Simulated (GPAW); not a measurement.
# FeGe (P6/mmm) in GPAW: equation of state with LDA

Aim: the equation of state of FeGe with LDA.

All numbers are computed with GPAW 26.7.0; they aren't measurements. Logs are shortened: lines on timing, memory, paths and dates and some standing lists are left out, and cuts for length are marked. The log counts tension as positive stress, the text compression.

## 1. Starting point

It takes space group P6/mmm (No. 191, hexagonal). The conventional cell has a = 4.998 Å, b = 4.998 Å, c = 4.116 Å, α = 90.00°, β = 90.00°, γ = 120.00°. Ge (site symmetry -6m2) has 6 Fe at 2.51 Å and 3 Ge at 2.89 Å as nearest neighbours. Ge (site symmetry 6/mmm) has 6 Fe at 2.50 Å as nearest neighbours. Fe (site symmetry mmm) is surrounded by 4 Fe at 2.50 Å and 6 Ge at 2.50 to 2.51 Å.

The cell is a database's computed one.

## 2. Equation of state, LDA, collinear spin, ferromagnetic start

Input file run.py:

```python
from ase.eos import EquationOfState
from ase.io import Trajectory, read
from ase.units import GPa
from gpaw import GPAW, PW

atoms = read('FeGe.cif')
atoms.set_initial_magnetic_moments([0.0, 0.0, 0.0, 3.0, 3.0, 3.0])

traj = Trajectory('eos.traj', 'w')
volumes, energies = [], []
for x in [0.94, 0.96, 0.98, 1.0, 1.02, 1.04, 1.06]:
    a = atoms.copy()
    a.set_cell(atoms.cell * x**(1 / 3), scale_atoms=True)
    calc = GPAW(mode=PW(1600),
                xc='LDA',
                kpts={'size': (4, 4, 4), 'gamma': True},
                occupations={'name': 'fermi-dirac', 'width': 0.05},
                setups='hgh',
                nbands=-19,
                convergence={'density': 1e-05, 'energy': 1e-05},
                maxiter=150,
                txt=f'eos-{x:.2f}.txt')
    a.calc = calc
    energies.append(a.get_potential_energy(force_consistent=True))
    volumes.append(a.get_volume())
    p = -a.get_stress()[:3].mean() / GPa
    calc.write(f'eos-{x:.2f}.gpw')
    traj.write(a)
    print(f'{x:.2f} {volumes[-1]:10.4f} A^3 {energies[-1]:14.6f} eV {p:9.3f} GPa', flush=True)

v0, e0, B = EquationOfState(volumes, energies, eos='birchmurnaghan').fit()
print(f'V0 = {v0:.4f} A^3, E0 = {e0:.6f} eV, B0 = {B / GPa:.2f} GPa')
```

Input file FeGe.cif:

```cif
data_FeGe
_cell_length_a 4.99760234
_cell_length_b 4.99760234
_cell_length_c 4.11576135
_cell_angle_alpha 90.00000000
_cell_angle_beta 90.00000000
_cell_angle_gamma 120.00000000
_space_group_name_H-M_alt 'P6/mmm'
_space_group_name_Hall '-P 6 2'
_space_group_IT_number 191
loop_
_space_group_symop_operation_xyz
'x,y,z'
'-x,-y,-z'
'x-y,x,z'
'-x+y,-x,-z'
'-y,x-y,z'
'y,-x+y,-z'
'-x,-y,z'
'x,y,-z'
'-x+y,-x,z'
'x-y,x,-z'
'y,-x+y,z'
'-y,x-y,-z'
'-y,-x,-z'
'y,x,z'
'-x,-x+y,-z'
'x,x-y,z'
'-x+y,y,-z'
'x-y,-y,z'
'y,x,-z'
'-y,-x,z'
'x,x-y,-z'
'-x,-x+y,z'
'x-y,-y,-z'
'-x+y,y,z'
loop_
_atom_site_label
_atom_site_type_symbol
_atom_site_symmetry_multiplicity
_atom_site_Wyckoff_symbol
_atom_site_fract_x
_atom_site_fract_y
_atom_site_fract_z
_atom_site_occupancy
Ge1 Ge 2 d 0.6666666667 0.3333333333 0.5000000000 1
Ge2 Ge 1 a 0.0000000000 0.0000000000 0.0000000000 1
Fe1 Fe 3 f 0.0000000000 0.5000000000 0.0000000000 1
```

Potentials or basis: HGH pseudopotentials, pw.

On the command line:

```bash
$ OMP_NUM_THREADS=1 python run.py
```

Standard output:

```text
__  _  _
 | _ |_)|_||  |
 |__||  | ||/\| - 26.7.0

Input parameters:
  mode=PW(ecut=1600.0),
  convergence={'density': 1e-05, 'energy': 1e-05},
  kpts=MonkhorstPack(size=(4, 4, 4), gamma=True),
  maxiter=150,
  nbands=-19,
  occupations=Occupations(name='fermi-dirac', width=0.05),
  setups={'default': 'hgh'},
  xc=XC(name='LDA')

Diagonalizing LCAO Hamiltonian
Converting LCAO to pw mode

            Ge
                 Ge

        Fe    Fe

          Ge    Fe

Atoms  # Å, Bohr magnetons
|   | symbol |         x |        y |        z |    initial magnetic moments |
|---|--------|-----------|----------|----------|-----------------------------|
| 0 |     Ge |  2.447791 | 1.413233 | 2.015871 | ( 0.0000,  0.0000,  0.0000) |
| 1 |     Ge | -0.000000 | 2.826465 | 2.015871 | ( 0.0000,  0.0000,  0.0000) |
| 2 |     Ge |  0.000000 | 0.000000 | 0.000000 | ( 0.0000,  0.0000,  0.0000) |
| 3 |     Fe | -1.223895 | 2.119849 | 0.000000 | ( 0.0000,  0.0000,  3.0000) |
| 4 |     Fe |  2.447791 | 0.000000 | 0.000000 | ( 0.0000,  0.0000,  3.0000) |
| 5 |     Fe |  1.223895 | 2.119849 | 0.000000 | ( 0.0000,  0.0000,  3.0000) |

Unit cell  # Å
| periodic |         x |        y |        z |  lengths |     angles |
|----------|-----------|----------|----------|----------|------------|
|      yes |  4.895582 | 0.000000 | 0.000000 | 4.895582 |  90.000000 |
|      yes | -2.447791 | 4.239698 | 0.000000 | 4.895582 |  90.000000 |
|      yes |  0.000000 | 0.000000 | 4.031743 | 4.031743 | 120.000000 |

Number of symmetries: 24
Symmetry operations  # r_c * U_cc + t_c -> r_c
|    | kind |            matrix            |
|----|------|------------------------------|
|  0 |  σ   |  1, 1, 0,  0,-1, 0,  0, 0, 1 |
|  1 |  C2  |  1, 1, 0,  0,-1, 0,  0, 0,-1 |
|  2 |  C6  |  1, 1, 0, -1, 0, 0,  0, 0, 1 |
|  3 |  S6  |  1, 1, 0, -1, 0, 0,  0, 0,-1 |
|  4 |  E   |  1, 0, 0,  0, 1, 0,  0, 0, 1 |
|  5 |  σ   |  1, 0, 0,  0, 1, 0,  0, 0,-1 |
|  6 |  σ   |  1, 0, 0, -1,-1, 0,  0, 0, 1 |
|  7 |  C2  |  1, 0, 0, -1,-1, 0,  0, 0,-1 |
|  8 |  σ   |  0, 1, 0,  1, 0, 0,  0, 0, 1 |
|  9 |  C2  |  0, 1, 0,  1, 0, 0,  0, 0,-1 |
| 10 |  C3  |  0, 1, 0, -1,-1, 0,  0, 0, 1 |
| 11 |  S3  |  0, 1, 0, -1,-1, 0,  0, 0,-1 |
| 12 |  C6  |  0,-1, 0,  1, 1, 0,  0, 0, 1 |
| 13 |  S6  |  0,-1, 0,  1, 1, 0,  0, 0,-1 |
| 14 |  σ   |  0,-1, 0, -1, 0, 0,  0, 0, 1 |
| 15 |  C2  |  0,-1, 0, -1, 0, 0,  0, 0,-1 |
| 16 |  σ   | -1, 0, 0,  1, 1, 0,  0, 0, 1 |
| 17 |  C2  | -1, 0, 0,  1, 1, 0,  0, 0,-1 |
| 18 |  C2  | -1, 0, 0,  0,-1, 0,  0, 0, 1 |
| 19 |  i   | -1, 0, 0,  0,-1, 0,  0, 0,-1 |
| 20 |  C3  | -1,-1, 0,  1, 0, 0,  0, 0, 1 |
| 21 |  S3  | -1,-1, 0,  1, 0, 0,  0, 0,-1 |
| 22 |  σ   | -1,-1, 0,  0, 1, 0,  0, 0, 1 |
| 23 |  C2  | -1,-1, 0,  0, 1, 0,  0, 0,-1 |

BZ-sampling:
  Number of BZ points: 64
  Number of IBZ points: 12

  Monkhorst-Pack size: [4, 4, 4]
  Monkhorst-Pack shift: [0.125, 0.125, 0.125]

K-points  # in reciprocal-cell coordinates
|     |                                coordinates |     weight |
|-----|--------------------------------------------|------------|
|   0 | (  0.00000000,   0.00000000,   0.00000000) | 0.01562500 |
|   1 | (  0.00000000,   0.00000000,   0.25000000) | 0.03125000 |
|   2 | (  0.00000000,   0.00000000,   0.50000000) | 0.01562500 |
|   3 | (  0.25000000,   0.00000000,   0.00000000) | 0.09375000 |
|   4 | (  0.25000000,   0.00000000,   0.25000000) | 0.18750000 |
|   5 | (  0.25000000,   0.00000000,   0.50000000) | 0.09375000 |
|   6 | (  0.50000000,   0.25000000,   0.00000000) | 0.09375000 |
|   7 | (  0.50000000,   0.25000000,   0.25000000) | 0.18750000 |
|   8 | (  0.50000000,   0.25000000,   0.50000000) | 0.09375000 |
|   9 | (  0.50000000,   0.50000000,   0.00000000) | 0.04687500 |
| ... |                                            |            |
|  11 | (  0.50000000,   0.50000000,   0.50000000) | 0.04687500 |

Plane wave coefficients: 12195
Cutoff: 1600.0 eV

Spin-components: 2 (collinear spins)
Bands:           41
Projectors:      36
Spin-degeneracy: 1
Datatype:        complex128

Parallelization:
  kpt:    1
  domain: 1
  band:   1

Density:
  Valence electrons: 36.0
  Components: 2
  Grid points: [48 48 40]
  Charge: 0.0  # |e|

Potential:
  Grid points: [48 48 40]

species:
  HGH setup for Ge
      Valence Z=4, rloc=0.54000
      Local part coeffs: zeros
      Projectors:
          l=0, rc=0.49374
          l=1, rc=0.60106
          l=2, rc=0.78837
      Diagonal coefficients of nonlocal parts:
          l=0:  3.82689,  1.10023, -1.34422
          l=1:  1.36252, -0.62737
          l=2:  0.19121

    LCAO basis set for Ge:
      Name: atompaw.sz
      This basis set was not loaded from a file
      Number of radial functions: 2
      Number of spherical harmonics: 4
        l=0, rc=8.9500 Bohr: 1s e=-0.436 f=2.000
        l=1, rc=8.9500 Bohr: 1p e=-0.145 f=2.000
      Number of RI-basis functions 0

  HGH setup for Fe
      Valence Z=8, rloc=0.61000
      Local part coeffs: zeros
      Projectors:
          l=0, rc=0.45448
          l=1, rc=0.63890
          l=2, rc=0.30873
      Diagonal coefficients of nonlocal parts:
          l=0:  3.01664,  2.58304,  3.25764
          l=1:  1.49964,  0.32687
          l=2: -9.14535

    LCAO basis set for Fe:
      Name: atompaw.sz
      This basis set was not loaded from a file
      Number of radial functions: 2
      Number of spherical harmonics: 6
        l=0, rc=8.9500 Bohr: 1s e=-0.199 f=2.000
        l=2, rc=8.9500 Bohr: 1d e=-0.283 f=6.000
      Number of RI-basis functions 0

Reference energy: 0.000000  # eV

eigensolver:
  PPCG
  Converge bands: occupied
  niter=2

density mixing:
  MSR1-Mixer
  Pratt-step length: 0.05
  Maximum mixing coefficient: 0.75
  Old densities: 10
  SVD Regularization: 0.005
  Good broyden scale: 1.0
  Trust region scale: 1.0
  Backstep threshold: 4.0
  History deletion threshold: 6.0
  Fourier metric: weight=20.0, sigma=0.015

occupation numbers:
  Fermi-Dirac:
    width: 0.0500  # eV

poisson solver:
  ecut: 12800.0  # eV

xc functional:
  name: None

convergence criteria:
- Maximum integral of absolute [dens]ity change: 1e-05 electrons / valence electron
- Maximum [total energy] change in last 3 cyles: 1e-05 eV / valence electron
- Maximum integral of absolute [eigenst]ate change: 4e-08 eV^2 / valence electron
maximum number of iterations: 150

SCF iterations
|iter     | |      energy | eigst |  dens |  magmom |
|---------|-|-------------|-------|-------|---------|
|iter:   1| |-2021.805756 | +1.16 |       |  +9.0000|
|iter:   2| |-2022.619108 | -0.56 | -0.82 |  +8.9229|
|iter:   3| |-2021.920942 | -1.42 | -0.85 |  +8.4620|
|iter:   4| |-2021.995180 | -2.05 | -1.07 |  +8.0433|
|iter:   5| |-2022.115259 | -2.29 | -1.33 |  +7.8398|
|iter:   6| |-2022.140587 | -2.82 | -1.79 |  +7.8002|
|iter:   7| |-2022.143444 | -3.74 | -2.24 |  +7.8474|
|iter:   8| |-2022.144312 | -3.98 | -2.49 |  +7.9067|
|iter:   9| |-2022.144283 | -5.01 | -3.03 |  +7.9234|
|iter:  10| |-2022.144272c| -6.30 | -3.65 |  +7.9244|
|iter:  11| |-2022.144265c| -7.08 | -4.13 |  +7.9243|
|iter:  12| |-2022.144264c| -7.71c| -4.79 |  +7.9243|
|iter:  13| |-2022.144263c| -8.31c| -5.34c|  +7.9243|

Converged in 13 steps
Energy contributions relative to reference atoms: (reference = 0.000000)

Energy contributions:
  Kinetic:        1103.602277
  Coulomb:       -2669.628002
  Zero:              0.000000
  External:          0.000000
  Xc:             -456.107328
  Entropy:          -0.022419
  Spinorbit:         0.000000
  ----------------------------
  Free energy:   -2022.155473
  Extrapolated:  -2022.144263

dipole moment: (-14.686745, -25.438189, -56.444397)  # |e|*Ang

Total magnetic moment: (0.000000, 0.000000, 7.924266)

Local magnetic moments
|        x |        y |        z |
|----------|----------|----------|
| 0.000000 | 0.000000 | 0.000000 |  # Ge   0
| 0.000000 | 0.000000 | 0.000000 |  # Ge   1
| 0.000000 | 0.000000 | 0.000000 |  # Ge   2
| 0.000000 | 0.000000 | 0.000000 |  # Fe   3
| 0.000000 | 0.000000 | 0.000000 |  # Fe   4
| 0.000000 | 0.000000 | 0.000000 |  # Fe   5

Fermi level: 7.620
Eigenvalues  # (at kpt = [0.000, 0.000, 0.000])
| band index |      eig [eV] | occ [0-1] |      eig [eV] | occ [0-1] |
|------------|---------------|-----------|---------------|-----------|
|          0 |        -5.762 |     1.000 |        -5.783 |     1.000 |
|        ... |               |           |               |           |
|         11 |         3.307 |     1.000 |         5.857 |     1.000 |
|         12 |         3.429 |     1.000 |         6.814 |     1.000 |
|         13 |         3.430 |     1.000 |         6.814 |     1.000 |
|         14 |         3.446 |     1.000 |         9.289 |     0.000 |
|         15 |         3.446 |     1.000 |         9.289 |     0.000 |
|         16 |         3.586 |     1.000 |         9.313 |     0.000 |
|         17 |         3.962 |     1.000 |         9.622 |     0.000 |
|         18 |         3.962 |     1.000 |         9.622 |     0.000 |
|         19 |         4.911 |     1.000 |         9.931 |     0.000 |
|         20 |         5.233 |     1.000 |        10.084 |     0.000 |
|         21 |         6.795 |     1.000 |        10.551 |     0.000 |
|         22 |         6.795 |     1.000 |        11.190 |     0.000 |
|         23 |         9.734 |     0.000 |        11.190 |     0.000 |
|         24 |        10.275 |     0.000 |        11.525 |     0.000 |
|         25 |        11.691 |     0.000 |        11.525 |     0.000 |
|        ... |               |           |               |           |
|         40 |        23.951 |     0.000 |        24.253 |     0.000 |

No gap
No difference between direct/indirect transitions

Stress tensor  # eV/Ang^3
|         x |         y |         z |
|-----------|-----------|-----------|
| -0.024415 |  0.000000 |  0.000000 |
|  0.000000 | -0.024415 |  0.000000 |
|  0.000000 |  0.000000 | -0.016685 |

# Writing to eos-0.94.gpw (mode='')
```

Wall time 31 min (1 thread of Intel Xeon at 2.80GHz (Skylake/Cascade Lake), shared host); peak memory 1.5 GiB.

Results:

```yaml
Equilibrium_volume: "15.59 Å³/atom (rough: see the caveat)"
Bulk_modulus_at_fixed_shape_and_positions: 92 GPa (rough)
```

Energy against volume, from the lowest point:
```csv
volume (Å³/atom),energy (meV/atom)
13.947,53.98
14.244,35.57
14.540,21.11
14.837,10.45
15.134,3.55
15.431,0.19
15.727,0.00
```

Caveat: the k mesh is coarse (spacing up to 0.38 Å⁻¹), so the values aren't converged; the fit is doubtful: noisy points or a state that changes with volume; the cell was scaled at fixed shape and fractional positions, which overstates the stiffness of a crystal with free parameters, most of all of layers and chains; HGH potentials are hard and often keep d shells in the core, so these values are rough.
